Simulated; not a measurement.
Pb:

```
Pb
1.0
     3.03861   -1.75032    0.00000
     3.03861    1.75032    0.00000
    -2.11546    0.00000    6.09522
Pb
2
Direct
  0.90851 0.90851 0.72629
  0.09149 0.09149 0.27371
```

This isn't the form of Pb at room conditions, which is fcc.

Base run:

```yaml
Program: an electronic-structure code
Functional: PBE
Potentials_or_basis: all-electron LAPW, scalar-relativistic
Cutoff: 174 eV (chosen from the basis error)
Basis_error_allowed: 0.001 eV/atom
k_mesh: 9 × 9 × 5
Occupations: fermi-dirac, width 0.05 eV
Spin: no spin polarisation
```

Its results: pressure 0.8 GPa; largest force 0.079 eV/Å.

Question: The run is repeated on the same cell with these changes: functional from PBE to r2SCAN. What comes out?

Answer: Pressure -0.4 GPa; largest force 0.153 eV/Å.

Of two timed runs behind this (inputs of 2 atoms), the shorter needed 31 s of wall time and the longer 83 s, on one thread of Arm Neoverse N1 or Arm Neoverse V2. The hosts were shared, so the times are rough. The program was a development build.
